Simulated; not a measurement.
**TePtSe (P3m1): electronic heat capacity and spin susceptibility from the density of states**

The calculation used an electronic-structure code, DFT PBE+D3(BJ), scalar-relativistic, plane waves, PAW.

Cutoff 420 eV; k points 12×12×8 on the computed 3-atom cell (Γ-centred); Gaussian smearing, width 0.10 eV; no spin polarisation.

Relaxed cell: P3m1, a = 3.923 Å, b = 3.923 Å, c = 4.911 Å, α = 90.00°, β = 90.00°, γ = 120.00°, 3 atoms in the primitive cell. Whether it is the stable form of this composition wasn't checked.

The density of states at the Fermi level is 0.963 states/eV in the cell of 3 atoms (1 formula unit; both spins, tetrahedra on a 18×18×12 mesh).

Question: What Sommerfeld coefficient and Pauli susceptibility does this give?

Answer: Per formula unit N(E_F) = 0.963 states/eV. γ = (π²/3) k_B² N(E_F) N_A = 2.357 mJ/(mol K²) per state/eV, so γ = 2.3 mJ/(mol K²), a mole of formula units. χ_P = μ_B² N(E_F) N_A = 3.23×10⁻⁵ emu/mol per state/eV gives 3.1×10⁻⁵ emu/mol. This is the bare band result: a measured γ of the same phase is as a rule larger by a factor 1 + λ from phonons and spin fluctuations, the spin part of χ is larger by the Stoner factor, and a measured χ also holds orbital and core terms. N(E_F) at one energy is sensitive to the mesh where the density of states has sharp peaks.

Spin-orbit coupling is left out, which matters for the bands of heavy elements.

Timing: the PBE+D3(BJ) single point behind this (3 atoms in its input) took 94 s of wall time on one thread (processor not recorded). The program was a development build.
